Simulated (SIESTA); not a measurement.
## CuPd under changes of volume

One of the cells (14.240 Å³/atom); the others are scaled copies at fixed shape and fractional positions:

```xyz
2
Lattice="1.5274 -2.2115 0.0000 1.5274 2.2115 0.0000 0.0000 0.0000 4.2157" Properties=species:S:1:pos:R:3 pbc="T T T"
Pd    1.5274    0.0000    2.1079
Cu    0.0000    0.0000    0.0000
```

The cell comes from a database or a generator and needn't be the stable form of this composition.

- Program: SIESTA 5.4.2
- Functional: PBEsol
- Potentials or basis: PseudoDojo 0.4 standard (PBEsol files)
- Basis: DZP (energy shift 0.003 Ry; two zetas on semicore shells)
- Grid cutoff: 800 Ry
- Energy shift: 0.003 Ry
- k mesh: 11 × 11 × 7
- Occupations: fermi-dirac, width 0.05 eV
- Spin: no spin polarisation

```csv
volume (Å³/atom),energy over the lowest point (meV/atom),pressure (GPa)
13.123,0.00,1.9
13.402,0.16,-1.9
13.682,6.58,-5.3
14.240,34.66,-10.6
14.519,?,?
14.798,79.55,-14.8
```

Task: What does the run at 14.519 Å³/atom give?

Result: Energy over the lowest point 55.28 meV/atom; pressure -12.9 GPa.

Worked out: A Birch-Murnaghan fit of order 3 (a polynomial in V^(-2/3)) to the other rows has its minimum at 13.25 Å³/atom with B0 = V·E''(V) = 178 GPa and B' = 5.0 at fixed shape and positions, which overstates the stiffness. It gives 55.28 meV/atom at 14.519 Å³/atom, against the run's 55.28, and -dE/dV = -12.9 GPa, against -12.9.

Energies are extrapolated to zero smearing.

Caveats: short orbitals over semicore shells can move pressures by several GPa; the basis of atomic orbitals isn't converged, which shifts pressures, moduli and gaps.

Time and hardware: 6 timed runs behind this (PBEsol single point; inputs of 2 atoms) took 80 to 87 s of wall time each (median 82 s), on one thread of Arm Neoverse V1. Launch command of the longest: `siesta < CuPd.fdf > CuPd.out 2>&1`. The hosts were shared with other jobs, which can slow a run.
